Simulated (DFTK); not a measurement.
# SnS (Cmcm) in DFTK: reference runs

How does SnS come out in PBEsol? The cell is run as given.

Program: DFTK 0.8.2. These are calculated values, not measurements. Logs are shortened: lines on timing, memory, paths and dates and some standing lists are left out, and cuts for length are marked.

**1. The structure**

The structure is orthorhombic, space group Cmcm (No. 63). Conventional cell: a = 4.148 Å, b = 11.480 Å, c = 4.177 Å, α = 90.00°, β = 90.00°, γ = 90.00°. Around Sn (site symmetry m2m) lie 5 S at 2.63 to 2.96 Å. Around S (site symmetry m2m) lie 5 Sn at 2.63 to 2.96 Å.

Measurements of this composition are mostly on another form, of space group No. 62.

**2. Single point, PBEsol**

run.jl

```julia
using DFTK
using PseudoPotentialData
using Unitful, UnitfulAtomic
using LinearAlgebra, Printf
include("save.jl")
disable_threading()

# lattice vectors are the columns
lattice = austrip(1u"Å") * [         2.074          2.074            0.0;
                    -5.74           5.74            0.0;
                      0.0            0.0          4.177]
symbols   = [:Sn, :Sn, :S, :S]
positions = [[0.12, 0.88, 0.75],
             [0.88, 0.12, 0.25],
             [0.349, 0.651, 0.75],
             [0.651, 0.349, 0.25]]
pseudopotentials = PseudoFamily("dojo.nc.sr.pbesol.v0_4_1.standard.upf")
elements = Dict(s => ElementPsp(s, pseudopotentials) for s in unique(symbols))
atoms    = [elements[s] for s in symbols]

build_model(lattice, positions; symmetries=true) =
    model_DFT(lattice, atoms, positions;
              functionals=PBEsol(),
              temperature=austrip(0.05u"eV"),
              smearing=Smearing.FermiDirac(),
              symmetries)
Ecut  = 36.0  # hartree
kgrid = [7, 7, 7]
tol   = 1e-6
to_GPa = ustrip(uconvert(u"GPa", 1u"hartree/bohr^3"))

model = build_model(lattice, positions)
basis = PlaneWaveBasis(model; Ecut, kgrid)
display(basis)
scfres = self_consistent_field(basis;
                               tol,
                               nbandsalg=AdaptiveBands(model; n_bands_converge=25))
display(scfres.energies)
@printf "Fermi level: %.6f eV\n" ustrip(auconvert(u"eV", something(scfres.εF, NaN)))
forces = compute_forces_cart(scfres)
println("Forces (eV/Å)")
for (s, f) in zip(symbols, forces)
    @printf "%-3s %12.6f %12.6f %12.6f\n" s ustrip.(auconvert.(u"eV/Å", f))...
end
stress = compute_stresses_cart(scfres)
println("Stress (GPa)")
display(round.(stress * to_GPa; digits=4))
println("Levels at the first k-point (eV): ", round.(ustrip.(auconvert.(u"eV", scfres.eigenvalues[1][1:scfres.n_bands_converge])); digits=4))
save_scf!(scfres; forces, stress)
```

Potentials or basis: dojo.nc.sr.pbesol.v0_4_1.standard.upf (PBEsol).

On the command line:

```sh
> julia --threads=1 run.jl  # save.jl only writes the numbers to a file and isn't shown; printed stress counts tension as positive; times include loading and compiling
```

The program printed:

```text
PlaneWaveBasis discretization:

    Ecut                 : 36.0 Ha
    fft_size             : (72, 72, 48), 248832 total points
    kgrid                : MonkhorstPack([7, 7, 7])
    num.   red. kpoints  : 343
    num. irred. kpoints  : 64

    Discretized Model(gga_x_pbe_sol+gga_c_pbe_sol, 3D):
        lattice (in Bohr)    : [3.91929   , 3.91929   , 0         ]
                               [-10.847   , 10.847    , 0         ]
                               [0         , 0         , 7.89339   ]
        unit cell volume     : 671.14 Bohr³

        atoms                : Sn₂S₂
        pseudopot. family    : PseudoFamily("dojo.nc.sr.pbesol.v0_4_1.standard.upf")

        num. electrons       : 40
        spin polarization    : none
        temperature          : 0.0018375 Ha
        smearing             : DFTK.Smearing.FermiDirac()

        terms                : Kinetic()
                               AtomicLocal()
                               AtomicNonlocal()
                               Ewald(nothing)
                               PspCorrection()
                               Hartree()
                               Xc(gga_x_pbe_sol, gga_c_pbe_sol)
                               Entropy()
n     Energy            log10(ΔE)   log10(Δρ)   Diag   Δtime
---   ---------------   ---------   ---------   ----   ------
  1   -179.3051693309                   -0.87    5.0    32.9s
  2   -179.3538632666       -1.31       -1.38    1.4    14.0s
  3   -179.3592424833       -2.27       -1.79    3.1    20.6s
  4   -179.3593047072       -4.21       -2.30    1.0    13.1s
  5   -179.3593245651       -4.70       -2.73    2.3    16.0s
  6   -179.3593262760       -5.77       -3.12    2.2    17.9s
  7   -179.3593271105       -6.08       -3.55    1.7    15.4s
  8   -179.3593272431       -6.88       -4.09    2.1    19.9s
  9   -179.3593272464       -8.48       -4.69    1.8    14.9s
 10   -179.3593272467       -9.44       -5.42    2.8    17.9s
 11   -179.3593272468      -10.32       -5.69    2.6    20.1s
 12   -179.3593272468      -11.54       -5.70    1.8    14.8s
 13   -179.3593272468      -11.43       -6.38    1.1    14.6s
Energy breakdown (in Ha):
    Kinetic             101.4716646
    AtomicLocal         -122.3271714
    AtomicNonlocal      -41.4370362
    Ewald               -112.4368143
    PspCorrection       4.9068038
    Hartree             40.3077376
    Xc                  -49.8445110
    Entropy             -0.0000003

    total               -179.359327246790
Fermi level: 4.905670 eV
Forces (eV/Å)
Sn     -0.000000    -0.460649     0.000000
Sn     -0.000000     0.460649     0.000000
S       0.000000     0.059765     0.000000
S       0.000000    -0.059765    -0.000000
Stress (GPa)
3×3 StaticArraysCore.SMatrix{3, 3, Float64, 9} with indices SOneTo(3)×SOneTo(3):
 4.7143  0.0     0.0
 0.0     3.0641  0.0
 0.0     0.0     4.7587
Levels at the first k-point (eV): [-16.6713, -16.6698, -16.6591, -16.6451, -16.6404, -16.6396, -16.6169, -16.6161, -16.6088, -16.5726, -8.8551, -7.1429, -1.3397, -1.0664, 0.0751, 1.0848, 1.5233, 2.3694, 2.8575, 4.0148, 8.289, 8.4091, 8.5631, 8.8985, 9.6356]
```

It took 6.9 min on 1 thread of AMD EPYC 9R45 (Zen 5), shared host; peak memory 4.4 GiB.

What came out:

```yaml
Free_energy: -4880.6159 eV
Pressure: -4.2 GPa
Largest_force: 0.461 eV/Å
Band_gap_on_the_k_mesh: 0.78 eV, indirect (least direct gap 0.90 eV)
```

Forces in eV/Å, atoms in the order of the input:
```
Sn   0.000 -0.461  0.000
Sn   0.000  0.461  0.000
S    0.000  0.060  0.000
S    0.000 -0.060  0.000
```

Stress tensor (GPa, compression positive):
```
-4.71  0.00  0.00
 0.00 -3.06  0.00
 0.00  0.00 -4.76
```

Levels at points of the mesh, in eV from the valence-band top:
```
           k point  band 17  band 18  band 19  band 20  band 21  band 22  band 23  band 24
(0.00, 0.00, 0.00)    -3.01    -2.16    -1.67    -0.52     3.76     3.88     4.03     4.37
```

Caveat: spin-orbit coupling is left out, which moves the levels of the heavy elements; an odd mesh through Γ misses points on the zone boundary, where band edges often lie; the cell was measured hot, at 905 K.
